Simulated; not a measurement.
**TePt (R-3m) under several functionals**

**Measured values to compare with.**

“Electronic and topological properties of the van der Waals layered superconductor PtTe”, 2022, arxiv:2203.06655 reports, for a bulk crystal of TePt at 200 K: lattice constant a 3.9612 ± 0.0004 Å; lattice constant c 19.815 ± 0.002 Å.

Plane-wave DFT with scalar-relativistic PAW potentials. The same structure was relaxed (cell and atoms, symmetry kept) in separate runs at each level. No spin polarisation.

```tsv
level	cutoff (eV)	k mesh	V (Å³/atom)	a (Å)	c (Å)	B0 (GPa)
LDA	420	12×12×12	21.999	3.935	19.682	–
PBE+D3(BJ)	420	12×12×12	22.362	3.972	19.644	–
PBEsol	420	12×12×12	22.489	3.964	19.833	65
r2SCAN	500	12×12×12	23.602	3.980	20.647	–
```

Problem. Where does PBE (420 eV, k mesh 12×12×12) fall?

Solution. V (Å³/atom) 23.918, a (Å) 4.017, c (Å) 20.542. Its volume is the largest of the set. The usual order of volumes, LDA < PBEsol < PBE, holds here (21.999, 22.489, 23.918 Å³/atom). As a rule LDA overbinds; PBEsol, built on the gradient expansion of slowly varying densities, lies between LDA and PBE; PBE's stronger gradient term for exchange weakens bonds. Adding D3 to PBE changes the volume by -6.5 %; the term is attractive, so it pulls cells in. In metals the pairwise form ignores screening by the conduction electrons, so it can pull in too far. r2SCAN lies 1.3 % under PBE in volume.

For PBE: Measured lattice constant a of TePt: 3.9612 Å (200 K; “Electronic and topological properties of the van der Waals layered superconductor PtTe”, 2022, arxiv:2203.06655). This calculation gives 4.017 Å (+1.4 %). Measured lattice constant c of TePt: 19.815 Å (200 K; “Electronic and topological properties of the van der Waals layered superconductor PtTe”, 2022, arxiv:2203.06655). This calculation gives 20.542 Å (+3.7 %). 2 values of this kind are on record (19.815 to 19.98 Å); this one was drawn at random, those with a stated uncertainty first. The calculations are for 0 K without zero-point motion, and in metals axial ratios are sensitive to mesh and smearing.

Spin–orbit coupling is left out, which can shift energies with elements as heavy as these.

Wall time of the runs with 4 atoms in the input, where recorded: PBE+D3(BJ) cell relaxation, 37 s on 4 threads; r2SCAN cell relaxation, 3.3 min on one thread; PBEsol fixed-volume relaxation (3 runs), 3.9 to 4.3 min each on one thread; PBEsol cell relaxation, 4.6 min on one thread; PBE cell relaxation, 4.9 min on one thread; LDA cell relaxation, 5.4 min on one thread. They ran on various AMD EPYC, Arm Neoverse and Intel Xeon processors (where recorded). Each time covers all that its run computed. Some hosts were shared, so the times are rough. The program was a development build.
